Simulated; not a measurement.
Crystal: ZnPt.

```xyz
2
Lattice="2.8640 0.0000 0.0000 0.0000 2.8640 0.0000 0.0000 0.0000 3.5100" Properties=species:S:1:pos:R:3 pbc="T T T"
Pt    0.0000    0.0000    0.0000
Zn    1.4320    1.4320    1.7550
```

Base run:

| Property | Result |
| --- | --- |
| Program | unnamed code |
| Functional | PBEsol |
| Potentials or basis | all-electron LAPW, scalar-relativistic |
| Cutoff | 277 eV |
| Density cutoff | 1109 eV |
| Basis error allowed | 0.001 eV/atom |
| k mesh | 9 × 9 × 8 |
| Occupations | fermi-dirac, width 0.05 eV |
| Spin | no spin polarisation |

Its results: pressure -5.8 GPa.

The run is repeated on the same cell with these changes: functional from PBEsol to LDA. What comes out?

Pressure -10.9 GPa.

LDA binds more tightly than PBEsol, so the same cell stands under less pressure.

Not every run made on this cell is shown here.

Wall time of the runs with 2 atoms in the input: PBEsol band structure, 26 s; LDA band structure, 30 s. They ran on one thread of Arm Neoverse V2. Each time covers all that its run computed. The hosts were shared, and the program was a development build.
